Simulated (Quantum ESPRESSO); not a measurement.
# MnNi3 (Pm-3m) in Quantum ESPRESSO: notebook

Runs on MnNi3. Level: PBEsol. Tasks: projected density of states.

Program: Quantum ESPRESSO 7.5. These are calculated values, not measurements. Logs are shortened: lines on timing, memory, paths and dates and some standing lists are left out, and cuts for length are marked.

### Step 1. Starting point

It takes space group Pm-3m (No. 221, cubic). Conventional cell: a = 3.593 Å, b = 3.593 Å, c = 3.593 Å, α = 90.00°, β = 90.00°, γ = 90.00°. Ni (site symmetry 4/mmm) is surrounded by 8 Ni at 2.54 Å and 4 Mn at 2.54 Å. Mn (site symmetry m-3m) is surrounded by 12 Ni at 2.54 Å.

### Step 2. Projected density of states, PBEsol

The input, pw.in:

```
&CONTROL
  calculation = 'scf'
  prefix = 'pwscf'
  outdir = './tmp'
  pseudo_dir = './pseudo'
  tprnfor = .true.
  tstress = .true.
  disk_io = 'low'
/
&SYSTEM
  ibrav = 0
  nat = 4
  ntyp = 2
  ecutwfc = 45
  ecutrho = 360
  nbnd = 46
  occupations = 'smearing'
  smearing = 'fd'
  degauss = 0.00367493
/
&ELECTRONS
  conv_thr = 8d-10
  electron_maxstep = 120
  mixing_beta = 0.5
/
ATOMIC_SPECIES
Ni    58.6934 ni_pbesol_v1.4.uspp.F.UPF
Mn    54.9380 mn_pbesol_v1.5.uspp.F.UPF
CELL_PARAMETERS angstrom
   3.5930000000    0.0000000000    0.0000000000
   0.0000000000    3.5930000000    0.0000000000
   0.0000000000    0.0000000000    3.5930000000
ATOMIC_POSITIONS angstrom
Ni     1.7965000000    1.7965000000    0.0000000000
Ni     1.7965000000    0.0000000000    1.7965000000
Ni     0.0000000000    1.7965000000    1.7965000000
Mn     0.0000000000    0.0000000000    0.0000000000
K_POINTS automatic
3 3 3 0 0 0
```

The input, nscf.in:

```
&CONTROL
  calculation = 'nscf'
  prefix = 'pwscf'
  outdir = './tmp'
  pseudo_dir = './pseudo'
  disk_io = 'low'
/
&SYSTEM
  ibrav = 0
  nat = 4
  ntyp = 2
  ecutwfc = 45
  ecutrho = 360
  nbnd = 46
  occupations = 'tetrahedra_opt'
/
&ELECTRONS
  conv_thr = 1d-08
  electron_maxstep = 120
  mixing_beta = 0.5
  startingwfc = 'random'
/
ATOMIC_SPECIES
Ni    58.6934 ni_pbesol_v1.4.uspp.F.UPF
Mn    54.9380 mn_pbesol_v1.5.uspp.F.UPF
CELL_PARAMETERS angstrom
   3.5930000000    0.0000000000    0.0000000000
   0.0000000000    3.5930000000    0.0000000000
   0.0000000000    0.0000000000    3.5930000000
ATOMIC_POSITIONS angstrom
Ni     1.7965000000    1.7965000000    0.0000000000
Ni     1.7965000000    0.0000000000    1.7965000000
Ni     0.0000000000    1.7965000000    1.7965000000
Mn     0.0000000000    0.0000000000    0.0000000000
K_POINTS automatic
5 5 5 0 0 0
```

The input, projwfc.in:

```
&PROJWFC
  prefix = 'pwscf'
  outdir = './tmp'
  filpdos = 'p'
  Emin = 2
  Emax = 27
  DeltaE = 0.05
/
```

Potentials or basis: GBRV 1.5 PBEsol.

Started as:

```console
$ OMP_NUM_THREADS=1 mpirun -n 2 pw.x -nk 2 -in pw.in > pw.out
$ OMP_NUM_THREADS=1 mpirun -n 2 pw.x -nk 2 -in nscf.in > nscf.out
$ OMP_NUM_THREADS=1 mpirun -n 1 projwfc.x -in projwfc.in > projwfc.out
```

pw.out:

```text
This program is part of the open-source Quantum ESPRESSO suite
     for quantum simulation of materials; please cite
[... 6 lines left out ...]
     using ibrav=0 with symmetry is DISCOURAGED, use correct ibrav instead

     K-points division:     npool     =       2
     Subspace diagonalization in iterative solution of the eigenvalue problem:
     a serial algorithm will be used

     G-vector sticks info
     --------------------
     sticks:   dense  smooth     PW     G-vecs:    dense   smooth      PW
     Sum        1313     665    193                36137    12893    2007

     Using Slab Decomposition

     bravais-lattice index     =            0
     lattice parameter (alat)  =       6.7898  a.u.
     unit-cell volume          =     313.0172 (a.u.)^3
     number of atoms/cell      =            4
     number of atomic types    =            2
     number of electrons       =        69.00
     number of Kohn-Sham states=           46
     kinetic-energy cutoff     =      45.0000  Ry
     charge density cutoff     =     360.0000  Ry
     scf convergence threshold =      8.0E-10
     mixing beta               =       0.5000
     number of iterations used =            8  plain     mixing
     Exchange-correlation= SLA  PW   PSX  PSC
                           (   1   4  10   8   0   0   0)

     celldm(1)=   6.789786  celldm(2)=   0.000000  celldm(3)=   0.000000
     celldm(4)=   0.000000  celldm(5)=   0.000000  celldm(6)=   0.000000

     crystal axes: (cart. coord. in units of alat)
               a(1) = (   1.000000   0.000000   0.000000 )
               a(2) = (   0.000000   1.000000   0.000000 )
               a(3) = (   0.000000   0.000000   1.000000 )

     reciprocal axes: (cart. coord. in units 2 pi/alat)
               b(1) = (  1.000000  0.000000  0.000000 )
               b(2) = (  0.000000  1.000000  0.000000 )
               b(3) = (  0.000000  0.000000  1.000000 )

     PseudoPot. # 1 for Ni read from file:
     ni_pbesol_v1.4.uspp.F.UPF
     Pseudo is Ultrasoft + core correction, Zval = 18.0
     Generated by new atomic code, or converted to UPF format
     Using radial grid of  865 points,  6 beta functions with:
                l(1) =   0
                l(2) =   0
                l(3) =   1
                l(4) =   1
                l(5) =   2
                l(6) =   2
     Q(r) pseudized with 10 coefficients,  rinner =    0.980   0.980   0.980
                                                       0.980   0.980

     PseudoPot. # 2 for Mn read from file:
     mn_pbesol_v1.5.uspp.F.UPF
     Pseudo is Ultrasoft + core correction, Zval = 15.0
     Generated by new atomic code, or converted to UPF format
     Using radial grid of  859 points,  6 beta functions with:
                l(1) =   0
                l(2) =   0
                l(3) =   1
                l(4) =   1
                l(5) =   2
                l(6) =   2
     Q(r) pseudized with  8 coefficients,  rinner =    0.950   0.950   0.950
                                                       0.950   0.950

     atomic species   valence    mass     pseudopotential
     Ni               18.00    58.69340     Ni( 1.00)
     Mn               15.00    54.93800     Mn( 1.00)

     48 Sym. Ops., with inversion, found

   Cartesian axes

     site n.     atom                  positions (alat units)
         1        Ni     tau(   1) = (   0.5000000   0.5000000   0.0000000  )
         2        Ni     tau(   2) = (   0.5000000   0.0000000   0.5000000  )
         3        Ni     tau(   3) = (   0.0000000   0.5000000   0.5000000  )
         4        Mn     tau(   4) = (   0.0000000   0.0000000   0.0000000  )

     number of k points=     4  Fermi-Dirac smearing, width (Ry)=  0.0037
                       cart. coord. in units 2pi/alat
        k(    1) = (   0.0000000   0.0000000   0.0000000), wk =   0.0740741
        k(    2) = (   0.0000000   0.0000000   0.3333333), wk =   0.4444444
        k(    3) = (   0.0000000   0.3333333   0.3333333), wk =   0.8888889
        k(    4) = (   0.3333333   0.3333333   0.3333333), wk =   0.5925926

     Dense  grid:    36137 G-vectors     FFT dimensions: (  45,  45,  45)

     Smooth grid:    12893 G-vectors     FFT dimensions: (  30,  30,  30)

     Check: negative core charge=   -0.000014

     Initial potential from superposition of free atoms

     starting charge      62.4999, renormalised to      69.0000
     Starting wfcs are   52 randomized atomic wfcs

     Self-consistent Calculation

     iteration #  1     ecut=    45.00 Ry     beta= 0.50
     Davidson diagonalization with overlap
     ethr =  1.00E-02,  avg # of iterations =  3.8

     total energy              =   -1195.18457272 Ry
     estimated scf accuracy    <      97.57384193 Ry

     iteration #  2     ecut=    45.00 Ry     beta= 0.50
     Davidson diagonalization with overlap
     ethr =  1.00E-02,  avg # of iterations =  3.0

     total energy              =   -1233.71267127 Ry
     estimated scf accuracy    <     101.48261961 Ry

     iteration #  3     ecut=    45.00 Ry     beta= 0.50
     Davidson diagonalization with overlap
     ethr =  1.00E-02,  avg # of iterations =  3.5

     total energy              =   -1238.02647588 Ry
     estimated scf accuracy    <      12.54771442 Ry

     iteration #  4     ecut=    45.00 Ry     beta= 0.50
     Davidson diagonalization with overlap
     ethr =  1.00E-02,  avg # of iterations =  2.0

     total energy              =   -1240.76071570 Ry
     estimated scf accuracy    <      19.70197665 Ry

     iteration #  5     ecut=    45.00 Ry     beta= 0.50
     Davidson diagonalization with overlap
     ethr =  1.00E-02,  avg # of iterations =  1.0

     total energy              =   -1239.22410118 Ry
     estimated scf accuracy    <      10.22350916 Ry

     iteration #  6     ecut=    45.00 Ry     beta= 0.50
     Davidson diagonalization with overlap
     ethr =  1.00E-02,  avg # of iterations =  1.5

     total energy              =   -1239.98188852 Ry
     estimated scf accuracy    <       8.81370822 Ry

     iteration #  7     ecut=    45.00 Ry     beta= 0.50
     Davidson diagonalization with overlap
     ethr =  1.00E-02,  avg # of iterations =  1.0

     total energy              =   -1240.28326556 Ry
     estimated scf accuracy    <       0.17476714 Ry

     iteration #  8     ecut=    45.00 Ry     beta= 0.50
     Davidson diagonalization with overlap
     ethr =  2.53E-04,  avg # of iterations =  1.0

     total energy              =   -1240.28606076 Ry
     estimated scf accuracy    <       0.17765847 Ry

     iteration #  9     ecut=    45.00 Ry     beta= 0.50
     Davidson diagonalization with overlap
     ethr =  2.53E-04,  avg # of iterations =  1.0

     total energy              =   -1240.24896593 Ry
     estimated scf accuracy    <       0.17558335 Ry

     iteration # 10     ecut=    45.00 Ry     beta= 0.50
     Davidson diagonalization with overlap
     ethr =  2.53E-04,  avg # of iterations =  1.0

     total energy              =   -1240.26890138 Ry
     estimated scf accuracy    <       1.17230790 Ry
[... 43 lines left out ...]
     iteration # 17     ecut=    45.00 Ry     beta= 0.50
     Davidson diagonalization with overlap
     ethr =  5.23E-07,  avg # of iterations =  1.0

     total energy              =   -1240.27505759 Ry
     estimated scf accuracy    <       0.00106510 Ry

     iteration # 18     ecut=    45.00 Ry     beta= 0.50
     Davidson diagonalization with overlap
     ethr =  5.23E-07,  avg # of iterations =  1.0

     total energy              =   -1240.27508440 Ry
     estimated scf accuracy    <       0.00041798 Ry

     iteration # 19     ecut=    45.00 Ry     beta= 0.50
     Davidson diagonalization with overlap
     ethr =  5.23E-07,  avg # of iterations =  1.0

     total energy              =   -1240.27509582 Ry
     estimated scf accuracy    <       0.00001572 Ry

     iteration # 20     ecut=    45.00 Ry     beta= 0.50
     Davidson diagonalization with overlap
     ethr =  2.28E-08,  avg # of iterations =  1.0

     total energy              =   -1240.27509666 Ry
     estimated scf accuracy    <       0.00000051 Ry

     iteration # 21     ecut=    45.00 Ry     beta= 0.50
     Davidson diagonalization with overlap
     ethr =  7.41E-10,  avg # of iterations =  1.0

     total energy              =   -1240.27509668 Ry
     estimated scf accuracy    <       0.00000001 Ry

     iteration # 22     ecut=    45.00 Ry     beta= 0.50
     Davidson diagonalization with overlap
     ethr =  1.97E-11,  avg # of iterations =  1.5

     total energy              =   -1240.27509667 Ry
     estimated scf accuracy    <       0.00000005 Ry

     iteration # 23     ecut=    45.00 Ry     beta= 0.50
     Davidson diagonalization with overlap
     ethr =  1.97E-11,  avg # of iterations =  1.0

     End of self-consistent calculation

          k = 0.0000 0.0000 0.0000 (  1575 PWs)   bands (ev):

   -86.0807 -86.0550 -86.0550 -62.1364 -46.6735 -46.6735 -46.6735 -46.6323
   -46.6323 -46.6323 -46.5007 -46.5007 -46.5007 -31.0090 -31.0090 -31.0090
     8.1975  12.5067  12.5067  12.7353  13.1855  13.1855  13.1855  14.9952
    14.9952  14.9952  16.0383  16.0383  16.4887  16.7534  16.7534  16.7534
    17.3239  17.3239  17.7088  17.7088  17.7088  19.2615  19.2615  19.2615
    26.0012  26.0012  26.4526  30.5132  30.5132  30.5132

          k = 0.0000 0.0000 0.3333 (  1594 PWs)   bands (ev):

   -86.0752 -86.0604 -86.0550 -62.1363 -46.6609 -46.6609 -46.6570 -46.6373
   -46.6373 -46.6331 -46.5185 -46.5081 -46.5081 -31.0154 -31.0094 -31.0094
     9.5517  12.2402  13.1673  13.2585  13.6097  13.6757  13.6757  14.5203
    15.1043  15.1043  15.4720  15.4720  15.5707  15.9042  16.0024  16.1745
    16.6810  16.6810  16.7542  17.0280  17.0427  17.6892  22.3314  22.3314
    26.3351  26.4588  27.0535  27.0535  28.0319  29.1516

          k = 0.0000 0.3333 0.3333 (  1602 PWs)   bands (ev):

   -86.0707 -86.0614 -86.0585 -62.1361 -46.6813 -46.6501 -46.6457 -46.6456
   -46.6388 -46.6040 -46.5569 -46.5173 -46.4837 -31.0150 -31.0142 -31.0097
    10.7622  13.0241  13.1351  13.6655  13.8137  13.9124  13.9845  14.4035
    14.5055  14.7111  14.8178  15.1563  15.4990  15.5912  15.7734  16.0896
    16.2046  16.7971  16.8320  16.9266  16.9776  18.2385  19.0226  21.8301
    24.3887  27.1347  28.6813  28.7841  29.3225  30.1076

          k = 0.3333 0.3333 0.3333 (  1580 PWs)   bands (ev):

   -86.0678 -86.0614 -86.0614 -62.1358 -46.6842 -46.6792 -46.6792 -46.6063
   -46.6063 -46.6017 -46.5977 -46.4856 -46.4856 -31.0145 -31.0133 -31.0133
    11.5712  12.8977  12.8977  13.0569  14.3775  14.3881  14.3881  14.7789
    14.9143  14.9143  15.1188  15.1188  15.1803  15.4221  15.4837  15.4837
    16.5773  16.7370  16.7370  17.2482  17.2482  18.9144  18.9144  19.1425
    23.7208  23.7208  24.1354  27.3431  33.6865  33.6865

     the Fermi energy is    16.8379 ev

!    total energy              =   -1240.27509667 Ry
     estimated scf accuracy    <          2.6E-11 Ry
     smearing contrib. (-TS)   =      -0.00994612 Ry
     internal energy E=F+TS    =   -1240.26515055 Ry

     The total energy is F=E-TS. E is the sum of the following terms:
     one-electron contribution =    -686.04818970 Ry
     hartree contribution      =     383.29641278 Ry
     xc contribution           =    -131.54513709 Ry
     ewald contribution        =    -805.96823655 Ry

     convergence has been achieved in  23 iterations

     Forces acting on atoms (cartesian axes, Ry/au):

     atom    1 type  1   force =     0.00000000    0.00000000    0.00000000
     atom    2 type  1   force =     0.00000000    0.00000000    0.00000000
     atom    3 type  1   force =     0.00000000    0.00000000    0.00000000
     atom    4 type  2   force =     0.00000000    0.00000000    0.00000000

     Total force =     0.000000     Total SCF correction =     0.000000

     Computing stress (Cartesian axis) and pressure

          total   stress  (Ry/bohr**3)                   (kbar)     P=     -216.22
  -0.00146986   0.00000000   0.00000000         -216.22        0.00        0.00
   0.00000000  -0.00146986   0.00000000            0.00     -216.22        0.00
   0.00000000   0.00000000  -0.00146986            0.00        0.00     -216.22

=------------------------------------------------------------------------------=
   JOB DONE.
=------------------------------------------------------------------------------=
```

Run time: 20 s. Hardware: 2 MPI ranks of Arm Neoverse V2, shared host; peak memory 0.22 GiB.

What came out:

- Free energy: -16874.8024 eV
- Pressure: -21.6 GPa
- Band gap on the k mesh: none (metal or under the smearing width)
- Loewdin charges: Ni +0.13; Mn -0.27 e

States per cell in windows of 1 eV (zero at the Fermi level; states under -8 eV left out):
```tsv
from (eV)	total	Mn#4 d wfc4	Ni#1 d wfc3	Ni#2 d wfc3	Ni#3 d wfc3	Ni#1 p wfc5	Ni#2 p wfc5
-8.0	0.28	0.00	0.00	0.00	0.00	0.02	0.02
-7.0	0.63	0.01	0.01	0.01	0.01	0.05	0.05
-6.0	0.70	0.03	0.02	0.02	0.02	0.06	0.06
-5.0	2.54	0.37	0.31	0.31	0.31	0.14	0.14
-4.0	5.95	0.84	1.32	1.32	1.32	0.20	0.20
-3.0	8.13	0.87	2.09	2.09	2.09	0.23	0.23
-2.0	11.19	1.40	3.01	3.01	3.01	0.18	0.18
-1.0	7.66	2.44	1.65	1.65	1.65	0.07	0.07
0.0	6.12	3.01	0.91	0.91	0.91	0.07	0.07
1.0	1.54	0.39	0.19	0.19	0.19	0.11	0.11
2.0	0.91	0.24	0.07	0.07	0.07	0.11	0.11
3.0	1.33	0.24	0.09	0.09	0.09	0.20	0.20
4.0	0.83	0.10	0.05	0.05	0.05	0.14	0.14
5.0	0.49	0.04	0.02	0.02	0.02	0.09	0.09
6.0	1.00	0.09	0.04	0.04	0.04	0.11	0.11
7.0	1.13	0.07	0.04	0.04	0.04	0.16	0.16
```

Caveat: the k mesh is coarse (spacing up to 0.58 Å⁻¹), so the values aren't converged; the run has no spin polarisation.

### Step 3. Projected density of states, PBEsol, collinear spin, ferromagnetic start

Edit pw.in of step 2 so:

```diff
@@ -15,3 +15,3 @@
   ecutrho = 360
-  nbnd = 46
+  nbnd = 49
   occupations = 'smearing'
@@ -19,2 +19,5 @@
   degauss = 0.00367493
+  nspin = 2
+  starting_magnetization(1) = 0.0556
+  starting_magnetization(2) = 0.2667
 /
@@ -23,3 +26,3 @@
   electron_maxstep = 120
-  mixing_beta = 0.5
+  mixing_beta = 0.3
 /
```

Edit nscf.in of step 2 so:

```diff
@@ -13,4 +13,7 @@
   ecutrho = 360
-  nbnd = 46
+  nbnd = 49
   occupations = 'tetrahedra_opt'
+  nspin = 2
+  starting_magnetization(1) = 0.0556
+  starting_magnetization(2) = 0.2667
 /
@@ -19,3 +22,3 @@
   electron_maxstep = 120
-  mixing_beta = 0.5
+  mixing_beta = 0.3
   startingwfc = 'random'
```

projwfc.in is that of step 2.

Potentials or basis: GBRV 1.5 PBEsol.

Started as:

```console
$ OMP_NUM_THREADS=1 mpirun -n 2 pw.x -nk 2 -in pw.in > pw.out
$ OMP_NUM_THREADS=1 mpirun -n 2 pw.x -nk 2 -in nscf.in > nscf.out
$ OMP_NUM_THREADS=1 mpirun -n 1 projwfc.x -in projwfc.in > projwfc.out
```

Wall time 31 s (2 MPI ranks of Arm Neoverse V2, shared host); peak memory 0.26 GiB.

The run converged. Its results:

- Free energy: -16876.1285 eV
- Pressure: -14.5 GPa
- Band gap on the k mesh: none (metal or under the smearing width)
- Net moment: 4.75 μB per cell
- Absolute moment: 5.22 μB per cell
- Site moments: Ni +0.58; Mn +3.07 μB
- Valence electrons inside the program's atomic spheres: Ni 16.80; Mn 13.34
- Loewdin charges: Ni +0.09; Mn -0.16 e

Levels at points of the mesh, in eV from the Fermi level:
Spin up:
| k point | band 33 | band 34 | band 35 | band 36 | band 37 | band 38 | band 39 | band 40 | band 41 | band 42 |
| --- | --- | --- | --- | --- | --- | --- | --- | --- | --- | --- |
| (0.00, 0.00, 0.00) | -0.19 | -0.19 | 0.15 | 0.15 | 0.15 | 2.48 | 2.48 | 2.48 | 8.97 | 8.97 |
Spin down:
```tsv
k point	band 28	band 29	band 30	band 31	band 32	band 33	band 34	band 35	band 36	band 37
(0.00, 0.00, 0.00)	-0.24	0.25	0.52	0.52	0.52	1.97	1.97	2.44	2.44	2.44
```

States per cell in windows of 1 eV (zero at the Fermi level; states under -8 eV left out):
| from (eV) | up | down | Mn#4 d wfc4 | Ni#1 d wfc3 | Ni#2 d wfc3 | Ni#3 d wfc3 | Ni#1 p wfc5 | Ni#2 p wfc5 |
| --- | --- | --- | --- | --- | --- | --- | --- | --- |
| -8.0 | 0.14 | 0.13 | 0.00 | 0.00 | 0.00 | 0.00 | 0.02 | 0.02 |
| -7.0 | 0.31 | 0.28 | 0.01 | 0.01 | 0.01 | 0.01 | 0.05 | 0.05 |
| -6.0 | 0.38 | 0.33 | 0.03 | 0.02 | 0.02 | 0.02 | 0.06 | 0.06 |
| -5.0 | 1.54 | 0.58 | 0.40 | 0.22 | 0.22 | 0.22 | 0.13 | 0.13 |
| -4.0 | 3.44 | 1.94 | 0.96 | 1.06 | 1.06 | 1.06 | 0.20 | 0.20 |
| -3.0 | 5.09 | 3.39 | 1.18 | 2.09 | 2.09 | 2.09 | 0.23 | 0.23 |
| -2.0 | 4.81 | 4.73 | 1.19 | 2.53 | 2.53 | 2.53 | 0.18 | 0.18 |
| -1.0 | 5.57 | 3.99 | 1.78 | 2.46 | 2.46 | 2.46 | 0.10 | 0.10 |
| 0.0 | 0.66 | 1.13 | 0.19 | 0.44 | 0.44 | 0.44 | 0.06 | 0.06 |
| 1.0 | 0.56 | 3.93 | 2.27 | 0.53 | 0.53 | 0.53 | 0.13 | 0.13 |
| 2.0 | 0.50 | 1.16 | 0.87 | 0.10 | 0.10 | 0.10 | 0.11 | 0.11 |
| 3.0 | 0.59 | 0.62 | 0.35 | 0.07 | 0.07 | 0.07 | 0.15 | 0.15 |
| 4.0 | 0.35 | 0.78 | 0.26 | 0.06 | 0.06 | 0.06 | 0.16 | 0.16 |
| 5.0 | 0.26 | 0.36 | 0.09 | 0.03 | 0.03 | 0.03 | 0.10 | 0.10 |
| 6.0 | 0.51 | 0.29 | 0.07 | 0.03 | 0.03 | 0.03 | 0.10 | 0.10 |
| 7.0 | 0.57 | 0.58 | 0.10 | 0.04 | 0.04 | 0.04 | 0.15 | 0.15 |

Caveat: the k mesh is coarse (spacing up to 0.58 Å⁻¹), so the values aren't converged.

(Part 1 of 3 ends here.)
